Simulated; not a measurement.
# SrMn2P2 (P-3m1): further runs, part 2 of 2

Earlier steps stand in the parts before.

## 5. Single point, PBE+U, collinear spin, random start

Input file input.yaml:

```yaml
crystal:
  lattice:
    - [3.8517263772, 0.0, 0.0]
    - [-1.9258631886, 3.3356928911, 0.0]
    - [0.0, 0.0, 7.125747]
  atoms:
    - { symbol: Sr, position: [0.0, 0.0, 0.0] }
    - { symbol: Mn, position: [0.3333333333, 0.6666666667, 0.612226], spin: -1.76 }
    - { symbol: Mn, position: [0.6666666667, 0.3333333333, 0.387774], spin: -3.08 }
    - { symbol: P, position: [0.3333333333, 0.6666666667, 0.294059] }
    - { symbol: P, position: [0.6666666667, 0.3333333333, 0.705941] }
hamiltonian:
  xc: pbe
  pseudopotentials: { kind: paw }
  hubbard: { sites: [{ species: Mn, l: d, u_eff: 4.0 }] }
magnetization:
  spin_polarized: true
kpoints:
  mp_grid: { grid: [6, 6, 3] }
scf:
  occupations: { method: fermi_dirac, width: 0.05 }
output:
  forces: true
  stress: true
  eigenvalues: true
```

Potentials or basis: built-in PAW.

On the command line:

```bash
$ dft run input.yaml --threads 2 --pin off --max-ram 5632MiB --backend cpu --events-out ev --progress --plain --runs-dir out
```

Output:

```text
Warning: RAYON_NUM_THREADS=2 ignored (pool sized by the plan → 2); use --threads N
Sr: projections on atomic orbitals take those of the free atom [Ar 3d10] 4s2 4p6 5s2, of charge +0.00 (hamiltonian.pseudopotentials.projection_atoms); the dataset's partial waves leave at most 2.8e-6 of an orbital's norm unspanned inside its sphere
Mn: projections on atomic orbitals take those of the free atom [Ne] 3s2 3p6 3d5 4s2, of charge +0.00 (hamiltonian.pseudopotentials.projection_atoms); the dataset's partial waves leave at most 9.0e-7 of an orbital's norm unspanned inside its sphere
P: projections on atomic orbitals take those of the free atom [Ne] 3s2 3p3, of charge +0.00 (hamiltonian.pseudopotentials.projection_atoms); the dataset's partial waves leave at most 1.0e-7 of an orbital's norm unspanned inside its sphere
Engine: dft, x86_64-unknown-linux-gnu
Pseudopotentials: kind: paw
Pseudopotential: Sr, paw, valence charge 10, recommended cutoff 420 eV (normal), Sr.paw
Pseudopotential: Mn, paw, valence charge 15, recommended cutoff 420 eV (normal), Mn.paw
Pseudopotential: P, paw, valence charge 5, recommended cutoff 420 eV (normal), P.paw
Functional definition: PBE
  parameter kappa = 0.804
  parameter beta = 0.06672455060314922
[... 67 lines left out ...]
  E_vpaw       = -660.844727  (= ΣTr[D̂ρ^β])
  E_aug_tail   = -0.000015  (compensation charges beyond the density's cutoff)
  E_ewald      = -3877.893667
  E_smearing   = -0.012764  (= −TS)
  E_closure    = -0.000000  (closes the sum)
  Σ components = -12851.450108   (vs F -12851.450108, Δ=0.00e0)
--- Forces (eV/Å), atoms counted from 1 ---
  atom   1  Sr     0.00000000    -0.00000000     0.00010986
  atom   2  Mn     0.00000000    -0.00000000     1.52210526
  atom   3  Mn     0.00000000     0.00000000    -1.52212818
  atom   4  P      0.00000000    -0.00000000    -3.17824822
  atom   5  P      0.00000000     0.00000000     3.17823009
  max |Σ_I F_I| component: 6.88e-5 eV/Å
--- Stress (GPa, compression-positive) ---
       22.510899       0.000000       0.000000
       -0.000000      22.510899       0.000000
        0.000000       0.000000      22.735133
  P = ⅓ Tr σ = 22.5856 GPa (225.856 kbar)
--- Band table (eV; the first three rows and the last of 34) ---
  k-point 0 ↑: bands = ["-66.1087", "-66.0835", "-35.0296", "-34.9623", "-34.9563", "-34.9563", "-34.8879", "-34.8879", "-23.6027", "-5.8370", "-5.5028", "-5.5028", "-0.7041", "0.8766", "6.4385", "8.6444", "8.7316", "8.7316", "8.8434", "8.8434", "12.4368", "12.4368", "12.5038", "13.7783", "14.1635", "14.1635", "14.6637", "14.6637", "14.9284", "15.0990", "15.5053", "15.5053", "15.5595"]
  k-point 1 ↑: bands = ["-66.1087", "-66.0835", "-35.0295", "-34.9623", "-34.9563", "-34.9563", "-34.8879", "-34.8879", "-23.6028", "-5.8451", "-5.5028", "-5.5028", "-0.4873", "0.5708", "6.9683", "8.0776", "8.6185", "8.6185", "8.9691", "8.9691", "12.5570", "12.5835", "12.5835", "13.4879", "13.7614", "13.7614", "14.3299", "14.3299", "15.4161", "15.6612", "15.6612", "15.9388", "16.1608"]
  k-point 2 ↑: bands = ["-66.1070", "-66.0847", "-35.0294", "-34.9845", "-34.9589", "-34.9363", "-34.8884", "-34.8861", "-23.5924", "-5.7975", "-5.6373", "-5.5302", "-0.4266", "0.9505", "6.7610", "8.0069", "8.2278", "8.7599", "8.7940", "8.8600", "12.1889", "12.3882", "12.5010", "13.5131", "13.7623", "13.8049", "14.0792", "14.5178", "14.9149", "14.9665", "15.3029", "15.8865", "16.3948"]
  k-point 16 ↓: bands = ["-70.4726", "-70.4725", "-39.3029", "-39.3029", "-39.2542", "-39.1932", "-39.1931", "-39.1728", "-23.6028", "-5.9273", "-5.9273", "-5.7148", "0.5271", "0.5272", "4.9800", "4.9800", "5.3149", "5.4289", "5.5386", "6.0125", "6.0126", "6.5696", "6.9880", "6.9881", "7.0359", "7.8625", "7.8625", "9.8395", "9.8395", "10.2486", "14.3606", "14.3606", "16.4225"]
Occupation matrices written to <dir>
```

Run time: 3.6 s. Hardware: 2 threads of AMD EPYC 9B45 (Zen 5), shared host; peak memory 0.5 GiB.

What came out:

| Property | Result |
| --- | --- |
| Free energy | -12851.4501 eV |
| Pressure | 22.6 GPa |
| Largest force | 3.178 eV/Å |
| Band gap on the k mesh | none (metal or under the smearing width) |
| Net moment | -8.83 μB per cell |
| Absolute moment | 9.17 μB per cell |
| Site moments | Sr -0.08; Mn -3.78; P +0.05 μB |

Forces on the atoms (eV/Å):
```
Sr   0.000  0.000  0.000
Mn   0.000  0.000  1.522
Mn   0.000  0.000 -1.522
P    0.000  0.000 -3.178
P    0.000  0.000  3.178
```

Eigenvalues of the final occupation matrices:
```tsv
site	spin	trace	eigenvalues
site 1	1	0.65	0.06 0.06 0.13 0.19 0.19
site 1	2	4.85	0.96 0.96 0.96 0.98 0.98
site 2	1	0.65	0.06 0.06 0.13 0.19 0.19
site 2	2	4.85	0.96 0.96 0.96 0.98 0.98
```

Caveat: the magnetic or orbital state may not be the lowest; the U is typed as a test and isn't derived for this compound; forces of over 1 eV/Å show positions far from the minimum, so gaps and moduli don't describe the material at rest. The state reached can hang on the start; a lower one may exist.

## 6. Single point, PBE+U, collinear spin, ferromagnetic start

Input file input.yaml:

```yaml
crystal:
  lattice:
    - [3.8517263772, 0.0, 0.0]
    - [-1.9258631886, 3.3356928911, 0.0]
    - [0.0, 0.0, 7.125747]
  atoms:
    - { symbol: Sr, position: [0.0, 0.0, 0.0] }
    - { symbol: Mn, position: [0.3333333333, 0.6666666667, 0.612226], spin: 4.0 }
    - { symbol: Mn, position: [0.6666666667, 0.3333333333, 0.387774], spin: 4.0 }
    - { symbol: P, position: [0.3333333333, 0.6666666667, 0.294059] }
    - { symbol: P, position: [0.6666666667, 0.3333333333, 0.705941] }
hamiltonian:
  xc: pbe
  pseudopotentials: { kind: paw }
  hubbard: { sites: [{ species: Mn, l: d, u_eff: 2.0 }] }
magnetization:
  spin_polarized: true
kpoints:
  mp_grid: { grid: [6, 6, 3] }
scf:
  occupations: { method: fermi_dirac, width: 0.05 }
output:
  forces: true
  stress: true
  eigenvalues: true
```

Potentials or basis: built-in PAW.

On the command line:

```bash
$ dft run input.yaml --threads 2 --pin off --max-ram 5632MiB --backend cpu --events-out ev --progress --plain --runs-dir out
```

Output:

```text
Warning: RAYON_NUM_THREADS=2 ignored (pool sized by the plan → 2); use --threads N
Sr: projections on atomic orbitals take those of the free atom [Ar 3d10] 4s2 4p6 5s2, of charge +0.00 (hamiltonian.pseudopotentials.projection_atoms); the dataset's partial waves leave at most 2.8e-6 of an orbital's norm unspanned inside its sphere
Mn: projections on atomic orbitals take those of the free atom [Ne] 3s2 3p6 3d5 4s2, of charge +0.00 (hamiltonian.pseudopotentials.projection_atoms); the dataset's partial waves leave at most 9.0e-7 of an orbital's norm unspanned inside its sphere
P: projections on atomic orbitals take those of the free atom [Ne] 3s2 3p3, of charge +0.00 (hamiltonian.pseudopotentials.projection_atoms); the dataset's partial waves leave at most 1.0e-7 of an orbital's norm unspanned inside its sphere
[... 10 set-up lines as earlier in the session ...]
Crystal: 5 atoms, lattice volume = 91.553 Å³
Basis set: ecut = 420 eV, 1811 PW (Γ), exchange–correlation on 54×54×96 points (8 copies of the dense FFT grid, shifted against one another)
Bands: 35, of which v1, the nominal top of the filled ones, is band 25 counted from 1 (24 counted from 0)
[... 2 set-up lines as earlier in the session ...]
Magnetic group: BNS 164.85 (UNI 1315), of the structure as read, at distance tolerance 4.5e-5 Å
k-points: 17 of 108
[... 7 set-up lines as earlier in the session ...]
[... 62 lines left out ...]
Free energy (F): -12853.347582 eV
Harris-Foulkes:  -12853.347582 eV  (|F-HF|=1.82e-8)
Internal energy: -12853.327230 eV  (E = F + TS)
E sigma→0 (E₀):  -12853.337406 eV
Entropy (-TS):   -0.020352 eV (-4.070 meV/atom)
Fermi energy:    11.119101 eV
--- Per-component energies (eV) ---
  E_band       = -613.156632
  E_kinetic    = 1004.600567
  E_local      = -6421.782012  (includes V_loc(G=0)·N_el)
  E_nonlocal   = 759.283122
  E_hartree    = 2644.929638
  E_xc         = -527.392495
  E_vxc        = -579.548150  (∫ρ·V_xc dr)
  E_hubbard    = 2.643228  (on-site DFT+U / exact-exchange correction)
  E_vhub       = -6.395157  (the Hubbard potential's part of the band-sum identity)
  E_paw        = -6437.715596  (= ΣΔE_a)
  E_vpaw       = -659.157889  (= ΣTr[D̂ρ^β])
  E_aug_tail   = -0.000014  (compensation charges beyond the density's cutoff)
  E_ewald      = -3877.893667
  E_smearing   = -0.020352  (= −TS)
  E_closure    = 0.000000  (closes the sum)
  Σ components = -12853.347582   (vs F -12853.347582, Δ=0.00e0)
--- Forces (eV/Å), atoms counted from 1 ---
  atom   1  Sr    -0.00000000     0.00000000     0.00000000
  atom   2  Mn     0.00000000    -0.00000000     0.28002707
  atom   3  Mn     0.00000000     0.00000000    -0.28002707
  atom   4  P      0.00000000    -0.00000000    -1.02968161
  atom   5  P      0.00000000     0.00000000     1.02968161
  max |Σ_I F_I| component: 9.25e-18 eV/Å
--- Stress (GPa, compression-positive) ---
        7.692767      -0.000000       0.000000
       -0.000000       7.692767       0.000000
        0.000000       0.000000       6.825870
  P = ⅓ Tr σ = 7.4038 GPa (74.038 kbar)
--- Band table (eV; the first three rows and the last of 34) ---
  k-point 0 ↑: bands = ["-69.3856", "-69.3632", "-38.2944", "-38.2944", "-38.2349", "-38.2349", "-37.9345", "-37.8743", "-23.9466", "-6.1643", "-5.8622", "-5.8622", "-0.8628", "0.5207", "6.0085", "6.3002", "6.3002", "6.5083", "6.5083", "6.6136", "8.2785", "8.2785", "8.6873", "9.1130", "9.1130", "11.9611", "11.9611", "12.3477", "12.9708", "13.3544", "13.3544", "14.5548", "15.0559", "15.0559", "15.2768"]
  k-point 1 ↑: bands = ["-69.3855", "-69.3632", "-38.2944", "-38.2944", "-38.2349", "-38.2349", "-37.9345", "-37.8743", "-23.9465", "-6.1720", "-5.8622", "-5.8622", "-0.6366", "0.2341", "5.8067", "6.2716", "6.2716", "6.5364", "6.5364", "7.1274", "8.3175", "8.3175", "8.6817", "9.0744", "9.0744", "11.1218", "12.1708", "12.1708", "12.7970", "12.7970", "14.1786", "15.0138", "15.0575", "15.0575", "15.1722"]
  k-point 2 ↑: bands = ["-69.3843", "-69.3646", "-38.2966", "-38.2938", "-38.2399", "-38.2333", "-37.9296", "-37.8767", "-23.9362", "-6.1252", "-6.0012", "-5.8904", "-0.5876", "0.5946", "5.9876", "6.2883", "6.3994", "6.4356", "6.6908", "6.7830", "8.1998", "8.2886", "8.5693", "9.0125", "9.0146", "10.7421", "11.5625", "11.6760", "12.4930", "12.7064", "12.9311", "14.5342", "15.3854", "15.6067", "16.0244"]
  k-point 16 ↓: bands = ["-66.1642", "-66.1642", "-35.0998", "-35.0998", "-35.0094", "-34.9459", "-34.9459", "-34.9165", "-23.8820", "-6.1787", "-6.1787", "-5.9850", "0.7935", "0.7935", "6.7120", "6.7120", "7.0416", "7.4975", "8.4130", "8.4130", "10.2256", "11.3970", "11.3970", "11.4285", "12.5127", "12.8524", "12.8524", "13.6469", "13.6469", "14.1547", "15.2661", "15.2661", "16.7831", "17.2340", "17.6904"]
Occupation matrices written to <dir>
```

occupation_matrices:

```text
# The occupation matrices of the corrected shells as a run of the program 0.0.0 ended. An entry of
# hamiltonian.hubbard.sites starts from them by `starting_ns: <path of this file>`, where that key's refused
[... 45 lines left out ...]
  site2_d_down:
    matrix:
      - [0.15239900345342988, 1.6453413991018599e-19, -2.2962703361961134e-18, 2.6456274152930058e-17, 2.0576454204848286e-20]
      - [1.6453413991018599e-19, 0.4684855901459992, -1.8867937021828752e-19, -3.803461302820998e-22, -0.0020546309541183234]
      - [-2.2962703361961134e-18, 2.4500149877591425e-19, 0.46848559014599944, -0.0020546309541183212, 2.0718692736327304e-19]
      - [2.3709628649300112e-17, 1.4417994353445182e-19, -0.0020546309541183217, 0.13590012913078386, -4.8969156591226073e-20]
      - [-2.685441251246196e-19, -0.002054630954118323, 6.262663769853912e-20, -4.8969156591226085e-20, 0.13590012913078384]
```

Wall time 30 s (2 threads of AMD EPYC 9B45 (Zen 5), shared host); peak memory 0.87 GiB.

What came out:

```
Free energy            : -12853.3476 eV
Pressure               : 7.4 GPa
Largest force          : 1.030 eV/Å
Band gap on the k mesh : none (metal or under the smearing width)
Net moment             : 6.04 μB per cell
Absolute moment        : 6.78 μB per cell
Site moments           : Sr +0.03; Mn +2.78; P -0.12 μB
```

Forces on the atoms (eV/Å):
```
Sr   0.000  0.000  0.000
Mn   0.000  0.000  0.280
Mn   0.000  0.000 -0.280
P    0.000  0.000 -1.030
P    0.000  0.000  1.030
```

Stress tensor (GPa, compression positive):
```
7.69 0.00 0.00
0.00 7.69 0.00
0.00 0.00 6.83
```

Eigenvalues of the final occupation matrices:
| site | spin | trace | eigenvalues |
| --- | --- | --- | --- |
| site 1 | 1 | 4.48 | 0.86 0.86 0.88 0.94 0.94 |
| site 1 | 2 | 1.36 | 0.14 0.14 0.15 0.47 0.47 |
| site 2 | 1 | 4.48 | 0.86 0.86 0.88 0.94 0.94 |
| site 2 | 2 | 1.36 | 0.14 0.14 0.15 0.47 0.47 |

Caveat: the magnetic or orbital state may not be the lowest; only a ferromagnetic start was run, and an antiferromagnetic order may lie lower in energy; the U is typed as a test and isn't derived for this compound; forces of over 1 eV/Å show positions far from the minimum, so gaps and moduli don't describe the material at rest. The state reached can hang on the start; a lower one may exist.

## 7. How close it comes

Step 3. The gap isn't set beside the measured one, since this odd mesh misses points on the zone boundary.

Step 4. The gap isn't set beside the measured one, since this odd mesh misses points on the zone boundary.
